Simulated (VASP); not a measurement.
Crystal: CuI.

```
CELL_PARAMETERS angstrom
4.31000 0.00000 0.00000
-2.15500 3.73257 0.00000
0.00000 0.00000 7.09000
ATOMIC_POSITIONS crystal
I 0.66667 0.33333 0.88500
I 0.33333 0.66667 0.38500
Cu 0.66667 0.33333 0.50000
Cu 0.33333 0.66667 0.00000
```

Measurements of this composition are mostly on another form, of space group No. 216.

Base run:

- Program: VASP 6.6.1
- Functional: TB-mBJ
- Potentials or basis: VASP PAW PBE potentials, release 64 (I, Cu)
- Cutoff: 520 eV
- k mesh: 8 × 8 × 4
- Occupations: gaussian, width 0.02 eV
- Spin: no spin polarisation

Its results: band gap on the k mesh 2.16 eV, direct.

Q: The run is repeated on the same cell with these changes: functional from TB-mBJ to PBEsol; further incar settings from ALGO = Normal; EDIFF = 1e-06; NBANDS = 26 to ALGO = Fast; EDIFF = 1e-06; NBANDS = 26. What comes out?

A: Band gap on the k mesh 1.01 eV, direct.

Caveats: spin-orbit coupling is left out, which moves the levels of the heavy elements.

Wall-clock times with 4 atoms in the input: PBEsol band structure, 5.8 min; TB-mBJ band structure, 8.7 min. They ran on one MPI rank of Intel Xeon Platinum 8259CL (Skylake/Cascade Lake). The times give a sense of scale, and aren't a controlled comparison. The hosts were shared with other jobs, which can slow a run.
